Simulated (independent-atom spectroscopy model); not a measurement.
## GdB₆: photon attenuation

Material: GdB₆, density 5.305 g/cm³ (from a cell in the Crystallography Open Database). Calculated by the mixture rule from the Elam, Ravel and Sieber tables (narrow beam).

```
hν (keV)  μ/ρ (cm²/g)  half-value layer (mm)  photo (%)  coherent (%)  incoherent (%)
    2.19         1956               0.000668       99.7           0.3             0.0
      30        10.57                  0.124       92.4           6.5             1.0
    41.1        4.612                  0.283       88.2           9.3             2.5
   122.1        1.350                  0.968       86.5           5.3             8.2
     200       0.4251                   3.07       69.7           6.9            23.4
     300       0.1994                   6.55       49.0           6.9            44.1
     356       0.1549                   8.44       40.1           6.5            53.5
     410       0.1293                   10.1       33.3           5.9            60.8
     511       0.1020                   12.8       24.3           4.9            70.8
```
